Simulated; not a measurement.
Crystal: SiO2.

```xyz
6
Lattice="4.2332 0.0000 0.0000 0.0000 4.2332 0.0000 0.0000 0.0000 2.6935" Properties=species:S:1:pos:R:3 pbc="T T T"
Si    0.0000    0.0000    0.0000
Si    2.1166    2.1166    1.3467
O     3.4155    0.8177    1.3467
O     1.2989    1.2989    0.0000
O     0.8177    3.4155    1.3467
O     2.9343    2.9343    0.0000
```

The cell comes from a database or a generator and needn't be the stable form of this composition.

Base run:

* Program: an electronic-structure code
* Functional: revPBE
* Potentials or basis: built-in PAW
* Cutoff: 420 eV (not typed: the program's choice for these potentials)
* k mesh: 6 × 6 × 10
* Occupations: fermi-dirac, width 0.05 eV
* Spin: no spin polarisation

Its results: band gap on the k mesh 5.09 eV, direct; pressure 4.0 GPa; largest force 0.025 eV/Å.

Question: After a change of settings the same cell gave: band gap on the k mesh 5.01 eV, direct; pressure -14.1 GPa; largest force 0.139 eV/Å. Which change was it?
A. functional from revPBE to BLYP
B. functional from revPBE to RPBE
C. functional from revPBE to PBEsol
D. functional from revPBE to LDA

Answer: D.

LDA binds more tightly than revPBE, so the same cell stands under less pressure.

Caveats: the PAW data sets come from PBE, with cores solved anew for the run's functional, which leaves a small shift of forces and pressure; the density of states is complete only up to the lowest level of the last band computed.

Runs at the PBE level aren't shown here.

Timing: 6 timed runs behind this (inputs of 6 atoms) took 6.8 to 13 s of wall time each (median 8.5 s), on 2 threads of Intel Xeon Platinum 8488C (Sapphire Rapids). Launch command: `dft run input.yaml --threads 2 --pin off --max-ram 5632MiB --backend cpu --events-out ev --progress --plain --runs-dir out`. The hosts were shared, and the program was a development build.
